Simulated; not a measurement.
ThP: single point with PBE

Crystal: ThP.

```
CELL_PARAMETERS angstrom
0.00000 2.91200 2.91200
2.91200 0.00000 2.91200
2.91200 2.91200 0.00000
ATOMIC_POSITIONS crystal
Th 0.50000 0.50000 0.50000
P 0.00000 0.00000 0.00000
```

| Item | Value |
| --- | --- |
| Program | unnamed code |
| Task | single point |
| Functional | PBE |
| Potentials or basis | all-electron LAPW, scalar-relativistic |
| Cutoff | 164 eV (chosen from the basis error) |
| Basis error allowed | 0.001 eV/atom |
| k mesh | 8 × 8 × 8 |
| Occupations | gaussian, width 0.02 eV |
| Spin | no spin polarisation |

- Pressure: 2.1 GPa
- Band gap on the k mesh: none (metal or under the smearing width)

Levels at points of the mesh, in eV from the Fermi level:
| k point | band 19 | band 20 | band 21 | band 22 | band 23 | band 24 |
| --- | --- | --- | --- | --- | --- | --- |
| (0.00, 0.00, 0.00) | -1.62 | -1.62 | -1.62 | 0.22 | 0.22 | 0.22 |
| (0.00, 0.00, -0.50) | -5.16 | -3.40 | -3.40 | 1.08 | 1.64 | 1.64 |
| (0.00, -0.50, -0.50) | -2.00 | -1.77 | -1.50 | -1.50 | 2.03 | 2.11 |

It took 11 s on 2 threads of Intel(R) Xeon(R) Platinum 8259CL CPU @ 2.50GHz (Skylake/Cascade Lake) (shared host), peak memory 0.32 GiB.

Caveat: spin-orbit coupling is left out, which moves the levels of the heavy elements.
